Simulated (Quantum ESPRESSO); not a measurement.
# BP (P6_3mc) in Quantum ESPRESSO: equation of state

How stiff is BP in PBE, and what volume does it want? The cell is scaled to several volumes.

All numbers are computed with Quantum ESPRESSO 7.5; they aren't measurements. Logs are shortened: lines on timing, memory, paths and dates and some standing lists are left out, and cuts for length are marked.

**1. The crystal as given**

Symmetry: P6_3mc, No. 186, hexagonal system. The conventional cell has a = 3.188 Å, b = 3.188 Å, c = 5.290 Å, α = 90.00°, β = 90.00°, γ = 120.00°. P (site symmetry 3m) is surrounded by 4 B at 1.96 to 1.98 Å. B (site symmetry 3m) has 4 P at 1.96 to 1.98 Å as nearest neighbours.

Measurements of this composition are mostly on another form, of space group No. 216.

**2. Single point, PBE, 10.94 Å³/atom**

Input file pw.in:

```
&CONTROL
  calculation = 'scf'
  prefix = 'pwscf'
  outdir = './tmp'
  pseudo_dir = './pseudo'
  tprnfor = .true.
  tstress = .true.
  disk_io = 'nowf'
/
&SYSTEM
  ibrav = 0
  nat = 4
  ntyp = 2
  ecutwfc = 55
  ecutrho = 440
  nbnd = 14
  occupations = 'smearing'
  smearing = 'fd'
  degauss = 0.00367493
/
&ELECTRONS
  conv_thr = 8d-10
  electron_maxstep = 120
  mixing_beta = 0.5
/
ATOMIC_SPECIES
P     30.9738 P.pbe-n-rrkjus_psl.1.0.0.UPF
B     10.8100 b_pbe_v1.4.uspp.F.UPF
CELL_PARAMETERS angstrom
   3.1232297073    0.0000000000    0.0000000000
  -1.5616148537    2.7047962685    0.0000000000
   0.0000000000    0.0000000000    5.1820825441
ATOMIC_POSITIONS crystal
P      0.3333333333    0.6666666667    0.3745926600
P      0.6666666667    0.3333333333    0.8745926600
B      0.3333333333    0.6666666667    0.0004073400
B      0.6666666667    0.3333333333    0.5004073400
K_POINTS automatic
10 10 5 0 0 0
```

Potentials or basis: SSSP 1.3 efficiency PBE.

Command:

```bash
OMP_NUM_THREADS=1 pw.x -in pw.in > pw.out
```

pw.out:

```text
This program is part of the open-source Quantum ESPRESSO suite
     for quantum simulation of materials; please cite
[... 9 lines left out ...]
     --------------------
     sticks:   dense  smooth     PW     G-vecs:    dense   smooth      PW
     Sum        1057     517    163                46049    16199    2695

     Using Slab Decomposition

     bravais-lattice index     =            0
     lattice parameter (alat)  =       5.9020  a.u.
     unit-cell volume          =     295.4197 (a.u.)^3
     number of atoms/cell      =            4
     number of atomic types    =            2
     number of electrons       =        16.00
     number of Kohn-Sham states=           14
     kinetic-energy cutoff     =      55.0000  Ry
     charge density cutoff     =     440.0000  Ry
     scf convergence threshold =      8.0E-10
     mixing beta               =       0.5000
     number of iterations used =            8  plain     mixing
     Exchange-correlation=  SLA  PW   PBX  PBC
                           (   1   4   3   4   0   0   0)

     celldm(1)=   5.902049  celldm(2)=   0.000000  celldm(3)=   0.000000
     celldm(4)=   0.000000  celldm(5)=   0.000000  celldm(6)=   0.000000

     crystal axes: (cart. coord. in units of alat)
               a(1) = (   1.000000   0.000000   0.000000 )
               a(2) = (  -0.500000   0.866025   0.000000 )
               a(3) = (   0.000000   0.000000   1.659206 )

     reciprocal axes: (cart. coord. in units 2 pi/alat)
               b(1) = (  1.000000  0.577350 -0.000000 )
               b(2) = (  0.000000  1.154701  0.000000 )
               b(3) = (  0.000000 -0.000000  0.602698 )

     PseudoPot. # 1 for P  read from file:
     P.pbe-n-rrkjus_psl.1.0.0.UPF
     Pseudo is Ultrasoft + core correction, Zval =  5.0
     Generated using "atomic" code by A. Dal Corso  v.5.1
     Using radial grid of 1147 points,  6 beta functions with:
                l(1) =   0
                l(2) =   0
                l(3) =   1
                l(4) =   1
                l(5) =   2
                l(6) =   2
     Q(r) pseudized with 0 coefficients

     PseudoPot. # 2 for B  read from file:
     b_pbe_v1.4.uspp.F.UPF
     Pseudo is Ultrasoft + core correction, Zval =  3.0
     Generated by new atomic code, or converted to UPF format
     Using radial grid of  781 points,  4 beta functions with:
                l(1) =   0
                l(2) =   0
                l(3) =   1
                l(4) =   1
     Q(r) pseudized with  8 coefficients,  rinner =    1.100   1.100   1.100

     atomic species   valence    mass     pseudopotential
     P                 5.00    30.97380     P ( 1.00)
     B                 3.00    10.81000     B ( 1.00)

     12 Sym. Ops. (no inversion) found ( 6 have fractional translation)

   Cartesian axes

     site n.     atom                  positions (alat units)
         1        P      tau(   1) = (  -0.0000000   0.5773503   0.6215265  )
         2        P      tau(   2) = (   0.5000000   0.2886751   1.4511297  )
         3        B      tau(   3) = (  -0.0000000   0.5773503   0.0006759  )
         4        B      tau(   4) = (   0.5000000   0.2886751   0.8302790  )

     number of k points=    42  Fermi-Dirac smearing, width (Ry)=  0.0037
                       cart. coord. in units 2pi/alat
        k(    1) = (   0.0000000   0.0000000   0.0000000), wk =   0.0040000
        k(    2) = (   0.0000000   0.0000000   0.1205396), wk =   0.0080000
        k(    3) = (   0.0000000   0.0000000   0.2410791), wk =   0.0080000
        k(    4) = (   0.0000000   0.1154701   0.0000000), wk =   0.0240000
        k(    5) = (   0.0000000   0.1154701   0.1205396), wk =   0.0480000
        k(    6) = (   0.0000000   0.1154701   0.2410791), wk =   0.0480000
[... 34 lines left out ...]
        k(   41) = (   0.3000000   0.5196152   0.1205396), wk =   0.0480000
        k(   42) = (   0.3000000   0.5196152   0.2410791), wk =   0.0480000

     Dense  grid:    46049 G-vectors     FFT dimensions: (  40,  40,  72)

     Smooth grid:    16199 G-vectors     FFT dimensions: (  27,  27,  48)

     Initial potential from superposition of free atoms

     starting charge      15.9991, renormalised to      16.0000
     Starting wfcs are   16 randomized atomic wfcs

     Self-consistent Calculation

     iteration #  1     ecut=    55.00 Ry     beta= 0.50
     Davidson diagonalization with overlap
     ethr =  1.00E-02,  avg # of iterations =  4.5

     total energy              =     -40.94015786 Ry
     estimated scf accuracy    <       0.35810638 Ry

     iteration #  2     ecut=    55.00 Ry     beta= 0.50
     Davidson diagonalization with overlap
     ethr =  2.24E-03,  avg # of iterations =  1.4
[... 36 lines left out ...]
     total energy              =     -40.98801437 Ry
     estimated scf accuracy    <       0.00000002 Ry

     iteration #  8     ecut=    55.00 Ry     beta= 0.50
     Davidson diagonalization with overlap
     ethr =  1.05E-10,  avg # of iterations =  2.3

     End of self-consistent calculation

          k = 0.0000 0.0000 0.0000 (  2009 PWs)   bands (ev):

    -5.9310  -2.4559   0.6035   8.2352   8.2352   9.9930  10.4713  10.4713
    13.2425  13.2425  13.7480  14.0058  16.3876  16.3876

          k = 0.0000 0.0000 0.1205 (  2021 PWs)   bands (ev):

    -5.7449  -3.1879   1.6737   8.3829   8.3829   8.6582  10.1296  10.1296
    13.5559  13.5559  14.0887  14.2538  15.9879  15.9879
[... 58 lines left out ...]
    -3.1901  -1.0426   1.2509   3.3290   4.1799   6.1740   7.2146   8.0783
    11.8627  13.5480  14.2556  15.6986  17.0977  18.5040

          k = 0.0000 0.4619 0.2411 (  2049 PWs)   bands (ev):

    -2.6862  -1.9051   1.5862   2.3538   5.9127   6.6382   7.3300   7.3365
    12.1983  13.0660  13.2861  14.7818  17.3863  19.4768

          k = 0.0000-0.5774 0.0000 (  2038 PWs)   bands (ev):

    -2.5556  -1.0589   1.5737   2.9123   3.6782   5.8615   5.9263   8.2926
    11.5535  14.1824  14.9523  15.3328  17.3123  19.1423

          k = 0.0000-0.5774 0.1205 (  2030 PWs)   bands (ev):

    -2.3986  -1.0745   1.0222   2.3008   4.6628   6.0225   6.6307   7.9321
    11.7377  13.4011  14.4125  15.6573  16.5462  18.5110

          k = 0.0000-0.5774 0.2411 (  2042 PWs)   bands (ev):

    -1.9566  -1.3794   0.7822   1.3565   6.3012   6.4879   7.1883   7.2751
    12.2822  12.6552  13.2343  13.9881  17.4040  19.6382

          k = 0.1000 0.1732 0.0000 (  2041 PWs)   bands (ev):

    -5.4220  -1.9847   1.0414   5.8876   7.0298   8.4818   9.2988   9.4756
    13.5252  13.6769  14.3701  16.0299  16.5938  17.5203

          k = 0.1000 0.1732 0.1205 (  2027 PWs)   bands (ev):
[... 106 lines left out ...]
    -1.7209  -0.8039   1.7989   2.6126   2.9549   5.0572   5.5342   6.4660
    12.2083  15.4760  16.4397  17.4516  18.1981  19.5186

          k = 0.3000 0.5196 0.2411 (  2035 PWs)   bands (ev):

    -1.3412  -0.9283   1.3877   1.7900   3.3900   4.1824   6.9624   7.4344
    13.7849  13.9205  14.5817  16.5851  18.3623  18.4993

     the Fermi energy is    10.8968 ev

!    total energy              =     -40.98801437 Ry
     estimated scf accuracy    <          5.4E-10 Ry
     smearing contrib. (-TS)   =      -0.00000012 Ry
     internal energy E=F+TS    =     -40.98801425 Ry

     The total energy is F=E-TS. E is the sum of the following terms:
     one-electron contribution =      14.44492077 Ry
     hartree contribution      =       2.45637448 Ry
     xc contribution           =     -15.05208497 Ry
     ewald contribution        =     -42.83722454 Ry

     convergence has been achieved in   8 iterations

     Forces acting on atoms (cartesian axes, Ry/au):

     atom    1 type  1   force =     0.00000000   -0.00000000   -0.00169748
     atom    2 type  1   force =    -0.00000000    0.00000000   -0.00169748
     atom    3 type  2   force =     0.00000000    0.00000000    0.00169748
     atom    4 type  2   force =    -0.00000000   -0.00000000    0.00169748

     Total force =     0.003395     Total SCF correction =     0.000011

     Computing stress (Cartesian axis) and pressure

          total   stress  (Ry/bohr**3)                   (kbar)     P=      133.68
   0.00091124   0.00000000  -0.00000000          134.05        0.00       -0.00
   0.00000000   0.00091124  -0.00000000            0.00      134.05       -0.00
  -0.00000000  -0.00000000   0.00090370           -0.00       -0.00      132.94

=------------------------------------------------------------------------------=
   JOB DONE.
=------------------------------------------------------------------------------=
```

It took 23 s on 1 thread of Arm Neoverse V1, shared host; peak memory 0.22 GiB.

Results:

```yaml
Free_energy: -557.6703 eV
Pressure: 13.4 GPa
Largest_force: 0.044 eV/Å
Band_gap_on_the_k_mesh: 0.91 eV, indirect (least direct gap 2.77 eV)
```

Caveat: an odd mesh through Γ misses points on the zone boundary, where band edges often lie.

**3. Single point, PBE, 11.18 Å³/atom**

Changes to pw.in since step 2:

```diff
@@ -29,5 +29,5 @@
 CELL_PARAMETERS angstrom
-   3.1232297073    0.0000000000    0.0000000000
-  -1.5616148537    2.7047962685    0.0000000000
-   0.0000000000    0.0000000000    5.1820825441
+   3.1452250074    0.0000000000    0.0000000000
+  -1.5726125038    2.7238447571    0.0000000000
+   0.0000000000    0.0000000000    5.2185772855
 ATOMIC_POSITIONS crystal
```

Potentials or basis: SSSP 1.3 efficiency PBE.

Command:

```bash
OMP_NUM_THREADS=1 pw.x -in pw.in > pw.out
```

Wall time 24 s (1 thread of Arm Neoverse V1, shared host); peak memory 0.22 GiB.

It converged, with:

| Property | Result |
| --- | --- |
| Free energy | -557.7358 eV |
| Pressure | 9.1 GPa |
| Largest force | 0.030 eV/Å |
| Band gap on the k mesh | 1.00 eV, indirect (least direct gap 2.76 eV) |

Caveat: an odd mesh through Γ misses points on the zone boundary, where band edges often lie.

**4. Single point, PBE, 11.41 Å³/atom**

Changes to pw.in since step 3:

```diff
@@ -29,5 +29,5 @@
 CELL_PARAMETERS angstrom
-   3.1452250074    0.0000000000    0.0000000000
-  -1.5726125038    2.7238447571    0.0000000000
-   0.0000000000    0.0000000000    5.2185772855
+   3.1669168998    0.0000000000    0.0000000000
+  -1.5834584500    2.7426304870    0.0000000000
+   0.0000000000    0.0000000000    5.2545686110
 ATOMIC_POSITIONS crystal
```

Command:

```bash
OMP_NUM_THREADS=1 pw.x -in pw.in > pw.out
```

Run time: 27 s. Hardware: 1 thread of Arm Neoverse V1, shared host; peak memory 0.23 GiB.

Results (log left out):

- Free energy: -557.7774 eV
- Pressure: 5.2 GPa
- Largest force: 0.017 eV/Å
- Band gap on the k mesh: 1.09 eV, indirect (least direct gap 2.75 eV)

Caveat: an odd mesh through Γ misses points on the zone boundary, where band edges often lie.

**5. Single point, PBE, 11.64 Å³/atom**

Changes to pw.in since step 4:

```diff
@@ -29,5 +29,5 @@
 CELL_PARAMETERS angstrom
-   3.1669168998    0.0000000000    0.0000000000
-  -1.5834584500    2.7426304870    0.0000000000
-   0.0000000000    0.0000000000    5.2545686110
+   3.1883156361    0.0000000000    0.0000000000
+  -1.5941578181    2.7611623362    0.0000000000
+   0.0000000000    0.0000000000    5.2900735300
 ATOMIC_POSITIONS crystal
```

Command:

```bash
OMP_NUM_THREADS=1 pw.x -in pw.in > pw.out
```

Wall time 27 s (1 thread of Arm Neoverse V1, shared host); peak memory 0.23 GiB.

It converged, with:

```yaml
Free_energy: -557.7975 eV
Pressure: 1.6 GPa
Largest_force: 0.005 eV/Å
Band_gap_on_the_k_mesh: 1.17 eV, indirect (least direct gap 2.74 eV)
```

Caveat: an odd mesh through Γ misses points on the zone boundary, where band edges often lie.

**6. Single point, PBE, 11.88 Å³/atom**

Changes to pw.in since step 5:

```diff
@@ -29,5 +29,5 @@
 CELL_PARAMETERS angstrom
-   3.1883156361    0.0000000000    0.0000000000
-  -1.5941578181    2.7611623362    0.0000000000
-   0.0000000000    0.0000000000    5.2900735300
+   3.2094309245    0.0000000000    0.0000000000
+  -1.6047154623    2.7794487124    0.0000000000
+   0.0000000000    0.0000000000    5.3251081505
 ATOMIC_POSITIONS crystal
```

Potentials or basis: SSSP 1.3 efficiency PBE.

Command:

```bash
OMP_NUM_THREADS=1 pw.x -in pw.in > pw.out
```

Wall time 27 s (1 thread of Arm Neoverse V1, shared host); peak memory 0.24 GiB.

Results (log left out):

```yaml
Free_energy: -557.7979 eV
Pressure: -1.6 GPa
Largest_force: 0.006 eV/Å
Band_gap_on_the_k_mesh: 1.22 eV, indirect (least direct gap 2.74 eV)
```

Caveat: an odd mesh through Γ misses points on the zone boundary, where band edges often lie.

**7. Single point, PBE, 12.11 Å³/atom**

Changes to pw.in since step 6:

```diff
@@ -29,5 +29,5 @@
 CELL_PARAMETERS angstrom
-   3.2094309245    0.0000000000    0.0000000000
-  -1.6047154623    2.7794487124    0.0000000000
-   0.0000000000    0.0000000000    5.3251081505
+   3.2302719691    0.0000000000    0.0000000000
+  -1.6151359846    2.7974975864    0.0000000000
+   0.0000000000    0.0000000000    5.3596877438
 ATOMIC_POSITIONS crystal
```

Command:

```bash
OMP_NUM_THREADS=1 pw.x -in pw.in > pw.out
```

It took 27 s on 1 thread of Arm Neoverse V1, shared host; peak memory 0.24 GiB.

It converged, with:

```yaml
Free_energy: -557.7804 eV
Pressure: -4.5 GPa
Largest_force: 0.017 eV/Å
Band_gap_on_the_k_mesh: 1.25 eV, indirect (least direct gap 2.73 eV)
```

Caveat: an odd mesh through Γ misses points on the zone boundary, where band edges often lie.

**8. Single point, PBE, 12.34 Å³/atom**

Changes to pw.in since step 7:

```diff
@@ -29,5 +29,5 @@
 CELL_PARAMETERS angstrom
-   3.2302719691    0.0000000000    0.0000000000
-  -1.6151359846    2.7974975864    0.0000000000
-   0.0000000000    0.0000000000    5.3596877438
+   3.2508475045    0.0000000000    0.0000000000
+  -1.6254237523    2.8153165228    0.0000000000
+   0.0000000000    0.0000000000    5.3938268027
 ATOMIC_POSITIONS crystal
```

Command:

```bash
OMP_NUM_THREADS=1 pw.x -in pw.in > pw.out
```

Run time: 29 s. Hardware: 1 thread of Arm Neoverse V1, shared host; peak memory 0.25 GiB.

It converged, with:

```yaml
Free_energy: -557.7468 eV
Pressure: -7.2 GPa
Largest_force: 0.027 eV/Å
Band_gap_on_the_k_mesh: 1.28 eV, indirect (least direct gap 2.73 eV)
```

Caveat: an odd mesh through Γ misses points on the zone boundary, where band edges often lie.

**9. Equation of state, PBE**

Potentials or basis: SSSP 1.3 efficiency PBE.

This step only gathers the single runs of the series.

What came out:

```
Equilibrium volume                        : 11.76 Å³/atom
Bulk modulus at fixed shape and positions : 162 GPa
Pressure derivative of the bulk modulus   : 3.8
```

Energy against volume, from the lowest point:
```csv
volume (Å³/atom),energy (meV/atom)
10.944,31.88
11.177,15.52
11.410,5.11
11.643,0.10
11.876,0.00
12.108,4.36
12.341,12.78
```

Caveat: the cell was scaled at fixed shape and fractional positions, which overstates the stiffness of a crystal with free parameters, most of all of layers and chains.
